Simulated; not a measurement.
An input for the program (SnP):

The input input.yaml:

```yaml
crystal:
  lattice:
    - [-1.60953804, 1.60953804, 2.54382469]
    - [1.60953804, -1.60953804, 2.54382469]
    - [1.60953804, 1.60953804, -2.54382469]
  atoms:
    - { symbol: Sn, position: [0.0006089, 0.0006089, 0.0] }
    - { symbol: P, position: [0.5713921, 0.5713921, 0.0] }
kpoints:
  mp_grid: { grid: [10, 10, 10] }
  band_path:
    path:
      - [0.0, 0.0, 0.0]
      - [0.0, 0.0, 0.5]
      - [-0.2001696073, 0.2001696073, 0.5]
      - [-0.3500848037, 0.3500848037, 0.3500848037]
      - [0.0, 0.0, 0.0]
      - [0.5, 0.5, -0.5]
      - [0.3500848037, 0.6499151963, -0.3500848037]
      - [0.0, 0.5, 0.0]
    npoints: 12
scf:
  occupations: { method: fixed }
  max_iter: 50
hamiltonian:
  xc: pbesol
  dispersion: d4
  pseudopotentials: { kind: all_electron, datasets: crystal }
output:
  forces: true
  stress: true
  eigenvalues: true
  fatbands: true
  dos: { projected: true, de: 0.2, e_range: [-20, 6] }
```

Potentials or basis: all-electron PAW datasets made for the crystal.

Launch:

```bash
$ dft run input.yaml --threads 1 --pin off --max-ram 2560MiB --backend cpu --events-out ev --progress --plain --runs-dir out
```

**Question.** What does the program do with it?

**Answer.** The run stopped without a result. It printed:

Output:

```text
Error: inconsistent input (scf.occupations.method, magnetization): a σ = 0 step fill (method: fixed, or a smearing width below the step floor) cannot realise an odd electron count (19) without a locked total moment — the per-k integer fill puts the same N_el/2 bands in each spin channel; set magnetization.spin_polarized: true with magnetization.spin_locking.lock_magnetization: hard and an odd magnetization.initial_magnetization (the unpaired electron then fills one channel), or use a smearing method with a finite width, such as fermi_dirac
```

Cost: a run of the calculation behind this (2 atoms in its input) lasted 0.52 s of wall time on one thread of Intel Xeon 6975P-C (Granite Rapids), with a peak memory of 0.15 GiB. The host was shared, so the time is rough. The program was a development build.
